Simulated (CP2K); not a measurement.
**Ni under changes of volume**

One of the cells (10.492 Å³/atom); the others are scaled copies at fixed shape and fractional positions:

```
Ni
1.0
     2.45730    0.00000    0.00000
     1.22865    2.12808    0.00000
     1.22865    0.70936    2.00638
Ni
1
Direct
  0.00000 0.00000 0.00000
```

```yaml
Program: CP2K 2026.2
Functional: PBE
Potentials_or_basis: GTH_POTENTIALS Ni GTH-PBE-q18; TZVP-MOLOPT-SR-GTH basis
Density_cutoff: 8163 eV
k_mesh: 13 × 13 × 13
Occupations: fermi-dirac, width 0.05 eV
Spin: collinear spin, ferromagnetic start
Starting_moments: "[1.0] μB"
```

```tsv
volume (Å³/atom)	energy over the lowest point (meV/atom)	pressure (GPa)
9.862	78.09	26.0
10.072	48.48	19.6
10.282	26.85	13.8
10.492	?	?
10.702	2.71	4.3
10.912	0.00	0.2
11.122	2.36	-3.5
```

**Question.** What does the run at 10.492 Å³/atom give?

**Answer.** Energy over the lowest point 11.11 meV/atom; pressure 8.9 GPa.

Worked out: A Birch-Murnaghan fit of order 3 (a polynomial in V^(-2/3)) to the other rows has its minimum at 10.92 Å³/atom with B0 = V·E''(V) = 213 GPa and B' = 3.2. It gives 11.59 meV/atom at 10.492 Å³/atom, against the run's 11.11, and -dE/dV = 9.0 GPa, against 8.9.

Energies are extrapolated to zero smearing.

Caveats: the basis of atomic orbitals isn't converged, which shifts pressures, moduli and gaps.

Cost: 7 timed runs behind this (PBE single point) took 2.4 to 4.3 min of wall time each (median 2.8 min), on 2 threads of Arm Neoverse V1. Launch command: `OMP_NUM_THREADS=2 cp2k.psmp -i ni_eos.inp -o ni_eos.out`. The hosts were shared with other jobs.
